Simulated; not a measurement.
Geometry optimisation: input, command and trajectory.

```yaml
crystal:
  lattice:
    - [2.9495, -5.119, 0.0]
    - [2.9495, 5.119, 0.0]
    - [0.0, 0.0, 5.086]
  atoms:
    - { symbol: Cs, position: [0.6715, 0.3285, 0.75] }
    - { symbol: Cs, position: [0.3285, 0.6715, 0.25] }
    - { symbol: Cu, position: [0.0, 0.0, 0.5] }
    - { symbol: Cu, position: [0.0, 0.0, 0.0] }
    - { symbol: O, position: [0.1261, 0.8739, 0.75] }
    - { symbol: O, position: [0.8739, 0.1261, 0.25] }
basis:
  ecutwfc: 500
kpoints:
  mp_grid: { grid: [6, 6, 6] }
hamiltonian:
  xc: r2scan
scf:
  occupations: { method: gaussian, width: 0.02 }
output:
  forces: true
  stress: true
  eigenvalues: true
relax:
  adjacent_minimum: "off"
  f_tol: 0.005
  max_steps: 80
  cell: { stress_tol: 0.05 }
```

```bash
dft run input.yaml --threads 1 --pin off --max-ram 2560MiB --backend cpu --events-out ev --progress --plain --runs-dir out
```

Theory: DFT r2SCAN, scalar-relativistic, plane waves, PAW.

Of 7 frames 7 are shown, positions in Å and forces in eV/Å; the SCF threshold varies from step to step. Steps run on the plane waves of an earlier cell, with a Pulay correction in the pressure. The basis is chosen afresh for the last frame, the zero of the energies, and at times for earlier ones too; energy and pressure step there, also at an unchanged geometry. The mark taken_back stands on steps that the optimiser undid.

```xyz
6
Lattice="2.9495 -5.1190 0.0000 2.9495 5.1190 0.0000 0.0000 0.0000 5.0860" Properties=species:S:1:pos:R:3:forces:R:3 pbc="T T T" step=1 free_energy_over_end_meV_per_atom=9.63 pressure_GPa=0.21
Cs    2.9495   -1.7558    3.8145    0.0000   -0.2674    0.0000
Cs    2.9495    1.7558    1.2715    0.0000    0.2674    0.0000
Cu    0.0000    0.0000    2.5430    0.0000    0.0000    0.0000
Cu    0.0000    0.0000    0.0000    0.0000    0.0000    0.0000
O     2.9495    3.8280    3.8145    0.0000    0.0189    0.0000
O     2.9495   -3.8280    1.2715    0.0000   -0.0189    0.0000
6
Lattice="2.9724 -5.2082 0.0000 2.9724 5.2082 0.0000 0.0000 0.0000 5.0655" Properties=species:S:1:pos:R:3:forces:R:3 pbc="T T T" step=2 free_energy_over_end_meV_per_atom=1.46 pressure_GPa=0.08
Cs    2.9724   -1.9635    3.7991    0.0000    0.0473    0.0000
Cs    2.9724    1.9635    1.2664    0.0000   -0.0473    0.0000
Cu    0.0000    0.0000    2.5328    0.0000    0.0000    0.0000
Cu    0.0000    0.0000    0.0000    0.0000    0.0000    0.0000
O     2.9724    3.9135    3.7991    0.0000   -0.0614    0.0000
O     2.9724   -3.9135    1.2664    0.0000    0.0614    0.0000
6
Lattice="2.9804 -5.2293 0.0000 2.9804 5.2293 0.0000 0.0000 0.0000 5.0420" Properties=species:S:1:pos:R:3:forces:R:3 pbc="T T T" step=3 free_energy_over_end_meV_per_atom=0.75 pressure_GPa=-0.01
Cs    2.9804   -1.9542    3.7815    0.0000    0.0085    0.0000
Cs    2.9804    1.9542    1.2605    0.0000   -0.0085    0.0000
Cu    0.0000    0.0000    2.5210    0.0000    0.0000    0.0000
Cu    0.0000    0.0000    0.0000    0.0000    0.0000    0.0000
O     2.9804    3.9282    3.7815    0.0000   -0.0629    0.0000
O     2.9804   -3.9282    1.2605    0.0000    0.0629    0.0000
6
Lattice="2.9825 -5.2839 0.0000 2.9825 5.2839 0.0000 0.0000 0.0000 5.0065" Properties=species:S:1:pos:R:3:forces:R:3 pbc="T T T" step=4 free_energy_over_end_meV_per_atom=1.15 pressure_GPa=-0.61 taken_back
Cs    2.9825   -1.9857    3.7549    0.0000    0.0075    0.0000
Cs    2.9825    1.9857    1.2516    0.0000   -0.0075    0.0000
Cu    0.0000    0.0000    2.5032    0.0000    0.0000    0.0000
Cu    0.0000    0.0000    0.0000    0.0000    0.0000    0.0000
O     2.9825    3.9522    3.7549    0.0000    0.2887    0.0000
O     2.9825   -3.9522    1.2516    0.0000   -0.2887    0.0000
6
Lattice="2.9805 -5.2432 0.0000 2.9805 5.2432 0.0000 0.0000 0.0000 5.0160" Properties=species:S:1:pos:R:3:forces:R:3 pbc="T T T" step=5 free_energy_over_end_meV_per_atom=0.34 pressure_GPa=-0.02
Cs    2.9805   -1.9577    3.7620    0.0000    0.0025    0.0000
Cs    2.9805    1.9577    1.2540    0.0000   -0.0025    0.0000
Cu    0.0000    0.0000    2.5080    0.0000    0.0000    0.0000
Cu    0.0000    0.0000    0.0000    0.0000    0.0000    0.0000
O     2.9805    3.9330    3.7620    0.0000   -0.0199    0.0000
O     2.9805   -3.9330    1.2540    0.0000    0.0199    0.0000
6
Lattice="2.9826 -5.2689 0.0000 2.9826 5.2689 0.0000 0.0000 0.0000 4.9819" Properties=species:S:1:pos:R:3:forces:R:3 pbc="T T T" step=6 free_energy_over_end_meV_per_atom=0.13 pressure_GPa=0.00
Cs    2.9826   -1.9696    3.7364    0.0000    0.0008    0.0000
Cs    2.9826    1.9696    1.2455    0.0000   -0.0008    0.0000
Cu    0.0000    0.0000    2.4910    0.0000    0.0000    0.0000
Cu    0.0000    0.0000    0.0000    0.0000    0.0000    0.0000
O     2.9826    3.9490    3.7364    0.0000   -0.0030    0.0000
O     2.9826   -3.9490    1.2455    0.0000    0.0030    0.0000
6
Lattice="2.9826 -5.2689 0.0000 2.9826 5.2689 0.0000 0.0000 0.0000 4.9819" Properties=species:S:1:pos:R:3:forces:R:3 pbc="T T T" step=7 free_energy_over_end_meV_per_atom=0.00 pressure_GPa=0.00
Cs    2.9826   -1.9696    3.7364    0.0000    0.0008    0.0000
Cs    2.9826    1.9696    1.2455    0.0000   -0.0008    0.0000
Cu    0.0000    0.0000    2.4910    0.0000    0.0000    0.0000
Cu    0.0000    0.0000    0.0000    0.0000    0.0000    0.0000
O     2.9826    3.9490    3.7364    0.0000   -0.0029    0.0000
O     2.9826   -3.9490    1.2455    0.0000    0.0029    0.0000
```

The run took 2.6 min on 1 thread of Intel(R) Xeon(R) Platinum 8559C (Emerald Rapids), with other jobs on the host, peak memory 1 GiB.